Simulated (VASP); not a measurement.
**HoHg under changes of volume**

One of the cells (24.718 Å³/atom); the others are scaled copies at fixed shape and fractional positions:

```
Hg Ho
1.0
     3.67015    0.00000    0.00000
     0.00000    3.67015    0.00000
     0.00000    0.00000    3.67015
Hg Ho
1 1
Direct
  0.00000 0.00000 0.00000
  0.50000 0.50000 0.50000
```

| Property | Result |
| --- | --- |
| Program | VASP 6.6.1 |
| Functional | PBE |
| Potentials or basis | VASP PAW PBE potentials, release 64 (Hg, Ho) |
| Cutoff | 520 eV |
| k mesh | 7 × 7 × 7 |
| Occupations | fermi-dirac, width 0.05 eV |
| Spin | collinear spin, ferromagnetic start |
| Starting moments | [0.0, 4.0] μB |

| volume (Å³/atom) | energy over the lowest point (meV/atom) | pressure (GPa) |
| --- | --- | --- |
| 22.780 | ? | ? |
| 23.264 | 88.88 | 9.9 |
| 23.749 | 61.57 | 8.0 |
| 24.718 | 22.25 | 4.9 |
| 25.203 | 9.22 | 3.6 |
| 25.688 | 0.00 | 2.4 |

Task: What does the run at 22.780 Å³/atom give?

Result: Energy over the lowest point 122.08 meV/atom; pressure 11.8 GPa.

Worked out: A Birch-Murnaghan fit of order 3 (a polynomial in V^(-2/3)) to the other rows has no minimum within the range. It gives 122.00 meV/atom at 22.780 Å³/atom, against the run's 122.08, and -dE/dV = 12.0 GPa, against 11.8.

Energies are extrapolated to zero smearing.

Caveats: the magnetic or orbital state may not be the lowest; without U or exact exchange the f levels are misplaced, which can close gaps and shift moments and volumes.

Timing: 6 timed runs behind this (PBE equation of state; inputs of 2 atoms) took 50 to 57 s of wall time each (median 53 s), on one MPI rank of Intel Xeon Platinum 8559C (Emerald Rapids). Launch command: `mpirun -np 1 vasp_std > vasp.out`. The hosts were shared with other jobs, which can slow a run.
